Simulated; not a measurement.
One input, then a changed one: SrGaGeH

First run: DFT, PBEsol, all-electron LAPW, scalar-relativistic.

Command: `dft run input.yaml --threads 1 --pin off --max-ram 3072MiB --backend cpu --events-out ev --progress --plain --runs-dir out` It took 26 s on 1 thread of AMD EPYC 9R45 96-Core Processor (Zen 5) (shared host), peak memory 0.58 GiB.

```yaml
crystal:
  lattice:
    - [4.214042082, 0.0, 0.0]
    - [-2.107021041, 3.6494674956, 0.0]
    - [0.0, 0.0, 4.98667004]
  atoms:
    - { symbol: Sr, position: [0.3333333333, 0.6666666667, 0.00124658] }
    - { symbol: Ga, position: [0.6666666667, 0.3333333333, 0.592406397] }
    - { symbol: Ge, position: [0.0, 0.0, 0.44114638] }
    - { symbol: H, position: [0.6666666667, 0.3333333333, 0.870803653] }
kpoints:
  mp_grid: { grid: [5, 5, 4] }
scf:
  occupations: { method: fermi_dirac, width: 0.03 }
hamiltonian:
  xc: pbesol
  pseudopotentials: { kind: all_electron, lapw: { basis_error: 0.001 } }
output:
  forces: true
  stress: true
  eigenvalues: true
  populations: true
```

The cell is Materials Project entry mp-978847, used as a structure alone.

This run: one bond, the shortest of the undistorted cell, set to 1.388 Å.

It converges in 9 SCF iterations at a pressure of 2.39 GPa, largest force 4.893 eV/Å.

The input is then changed:

```diff
   occupations: { method: fermi_dirac, width: 0.03 }
+  convergence: { dr2_threshold: 1.0e-09 }
 hamiltonian:
```

Problem. What does the second run give?

Solution. It converges in 11 SCF iterations at a pressure of 2.39 GPa, largest force 4.893 eV/Å, free energy 0.0 meV/atom against the first run's. Results part of its log:
```
SCF 1 converged in 11 iterations: F = -196419.084787 eV  dr2 = 1.23e-10
SCF converged after 11 iterations
Free energy (F): -196419.084787 eV
Harris-Foulkes:  -196419.084787 eV  (|F-HF|=2.91e-10)
Internal energy: -196419.084787 eV  (E = F + TS)
E sigma→0 (E₀):  -196419.084787 eV
Entropy (-TS):   -0.000001 eV (-0.000 meV/atom)
Fermi energy:    10.638966 eV
--- Per-component energies (eV) ---
  E_band       = -5091.745073
  E_kinetic    = 201204.168843
  E_xc         = -6969.119905
  E_electrostatic = -390654.133725  (all electrons and nuclei)
  E_smearing   = -0.000001  (= −TS)
  E_closure    = 0.000000  (closes the sum)
  E_atoms      = -196404.168251  (free atoms, spherical and without spin; not in F)
  Σ components = -196419.084787   (vs F -196419.084787, Δ=0.00e0)
[... lines left out ...]
--- Stress (GPa, compression-positive) ---
       -1.174030       0.000000      -0.000000
        0.000000      -1.174030       0.000000
       -0.000000       0.000000       9.504553
  P = ⅓ Tr σ = 2.3855 GPa (23.855 kbar)
--- Band table (eV; the first three rows and the last of 17) ---
  k-point 0: bands = ["-317.4351", "-240.0389", "-240.0341", "-240.0341", "-152.3322", "-133.2222", "-112.2364", "-112.2341", "-112.2341", "-112.2308", "-112.2308", "-99.6500", "-99.6500", "-99.6158", "-84.1503", "-84.1091", "-84.1091", "-25.2226", "-13.6268", "-13.6268", "-13.5850", "-13.5850", "-13.5741", "-7.3465", "-7.1995", "-7.1995", "-5.0376", "-4.7120", "-4.7120", "-4.6651", "-4.6651", "-0.3930", "4.4492", "8.5961", "9.6872", "9.6872", "11.2158", "13.5275", "13.5275", "14.3299", "14.4237", "14.4237", "14.6394", "14.7916"]
  k-point 1: bands = ["-317.4351", "-240.0389", "-240.0341", "-240.0341", "-152.3322", "-133.2222", "-112.2364", "-112.2341", "-112.2341", "-112.2308", "-112.2308", "-99.6500", "-99.6500", "-99.6158", "-84.1503", "-84.1091", "-84.1091", "-25.2222", "-13.6268", "-13.6268", "-13.5851", "-13.5851", "-13.5739", "-7.3792", "-7.1981", "-7.1981", "-5.0336", "-4.7118", "-4.7118", "-4.6657", "-4.6657", "-0.1333", "3.8100", "9.1837", "9.9396", "9.9396", "11.3117", "12.4824", "12.4824", "13.5499", "13.7064", "13.7064", "15.5964", "16.4216"]
  k-point 2: bands = ["-317.4351", "-240.0389", "-240.0341", "-240.0341", "-152.3322", "-133.2222", "-112.2364", "-112.2341", "-112.2341", "-112.2308", "-112.2308", "-99.6500", "-99.6500", "-99.6158", "-84.1503", "-84.1091", "-84.1091", "-25.2218", "-13.6268", "-13.6268", "-13.5852", "-13.5852", "-13.5737", "-7.4112", "-7.1967", "-7.1967", "-5.0297", "-4.7116", "-4.7116", "-4.6665", "-4.6665", "0.1888", "3.1893", "9.9112", "10.3207", "10.3207", "11.0058", "11.7924", "11.7924", "13.0983", "13.0983", "13.3476", "17.1389", "17.9065"]
  k-point 16: bands = ["-317.4351", "-240.0389", "-240.0341", "-240.0341", "-152.3322", "-133.2222", "-112.2364", "-112.2341", "-112.2341", "-112.2308", "-112.2308", "-99.6500", "-99.6500", "-99.6158", "-84.1503", "-84.1091", "-84.1091", "-25.2070", "-13.6268", "-13.6243", "-13.5864", "-13.5853", "-13.5714", "-7.4223", "-7.3304", "-7.3034", "-5.0055", "-4.7259", "-4.7119", "-4.6684", "-4.6473", "1.8016", "2.7891", "6.1012", "7.5460", "8.5571", "12.6285", "13.1991", "14.3739", "14.6598", "15.5450", "15.7568", "16.1833", "17.3807"]
--- Löwdin populations: 4 sites ---
  site symbol       q [e]
     0     Sr     36.2506
     1     Ga     31.5027
     2     Ge     32.7692
     3      H      1.2198
  spilling = 0.002526 (of n_electrons = 102.000000)
```
